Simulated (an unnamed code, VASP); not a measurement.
# CuO: VASP beside the unnamed code

INCAR

```
ALGO = Normal ; EDIFF = 1E-7
ENCUT = 520 ; GGA = PS
ISIF = 2 ; ISMEAR = -1
LASPH = True ; LCHARG = False
LREAL = False ; LWAVE = False
NBANDS = 25 ; NELM = 80
PREC = Accurate ; SIGMA = 0.05
```

KPOINTS

```
k-points
0
Gamma
  8 8 5
```

File POSCAR:

```
CuO
1.0
    2.0108776800     -2.1750855000      0.0000000000
    2.0108776800      2.1750855000      0.0000000000
    0.0000000000      0.0000000000      5.1559280000
Cu O
2 2
Direct
    0.5000000000      0.0000000000      0.0000000000
    0.0000000000      0.5000000000      0.5000000000
    0.5000000000      0.5000000000      0.2500000000
    0.5000000000      0.5000000000      0.7500000000
```

input.yaml

```yaml
crystal:
  lattice:
    - [2.01087768, -2.1750855, 0.0]
    - [2.01087768, 2.1750855, 0.0]
    - [0.0, 0.0, 5.155928]
  atoms:
    - { symbol: Cu, position: [0.5, 0.0, 0.0] }
    - { symbol: Cu, position: [0.0, 0.5, 0.5] }
    - { symbol: O, position: [0.5, 0.5, 0.25] }
    - { symbol: O, position: [0.5, 0.5, 0.75] }
hamiltonian:
  xc: pbesol
  pseudopotentials: { kind: paw }
kpoints:
  mp_grid: { grid: [8, 8, 5] }
  band_path:
    path:
      - [[0.0, 0.0, 0.0], [0.463677429, 0.463677429, 0.0], [0.0, 0.5, 0.0], [0.0, 0.5, 0.5], [0.463677429, 0.463677429, 0.5], [0.0, 0.0, 0.5], [0.0, 0.0, 0.0], [-0.5, 0.5, 0.0], [-0.463677429, 0.536322571, 0.0], [-0.463677429, 0.536322571, 0.5], [-0.5, 0.5, 0.5], [-0.5, 0.5, 0.0]]
      - [[0.0, 0.0, 0.5], [-0.5, 0.5, 0.5]]
    npoints: 14
scf:
  occupations: { method: fermi_dirac, width: 0.05 }
  n_extra_bands: 10
output:
  forces: true
  stress: true
  eigenvalues: true
  fatbands: true
  write_density: true
  write_potential: true
  elf: true
  volumetric_format: npy
```

Measurements of this composition are mostly on another form, of space group No. 15.

Alike in both runs: functional PBEsol; k mesh 8 × 8 × 5; occupations fermi-dirac, width 0.05 eV; no spin polarisation.

|  | VASP | unnamed code |
| --- | --- | --- |
| version | VASP 6.6.1 | unnamed code |
| potentials or method | VASP PAW PBE potentials, release 64 (Cu, O) | unnamed-code PAW |
| plane-wave cutoff (eV) | 520 | 420 |
| valence electrons in the cell | 34 | 50 |
| task | single point | band structure |

```csv
,VASP,unnamed code,unnamed code less VASP
gap on the k mesh at the Fermi level (eV),none,none,-
pressure (GPa),-7.8,-8.4,-0.63
largest component of the traceless stress (GPa),1.42,1.62,+0.202
```

A gap of «none» marks a metal or a gap that the smearing closes. With one functional, cell and mesh, what is left measures potentials, basis and numerics. The two sets of potentials don't hold the same shells in valence.

Caveats: the run has no spin polarisation; semilocal functionals often make such compounds metallic where correlation or magnetic order opens a gap, which also shifts bond lengths; the PAW data sets were made with another functional, which shifts forces and pressure a little (VASP); the pressure holds a Pulay correction of +0.7 GPa for the finite cutoff (unnamed code); the PAW data sets come from PBE, with cores solved anew for the run's functional, which leaves a small shift of forces and pressure (unnamed code).

Time and hardware:

- unnamed code: 24 s of wall time on 2 threads of an Intel Xeon at 2.5 GHz (Skylake/Cascade Lake), started by `dft run input.yaml --threads 2 --pin off --max-ram 5632MiB --backend cpu --events-out ev --progress --plain --runs-dir out`.

Each run was timed once on a shared host, so it is rough. A time includes anything else that the run computed. The unnamed code was a development build. These times show the scale of the cost.
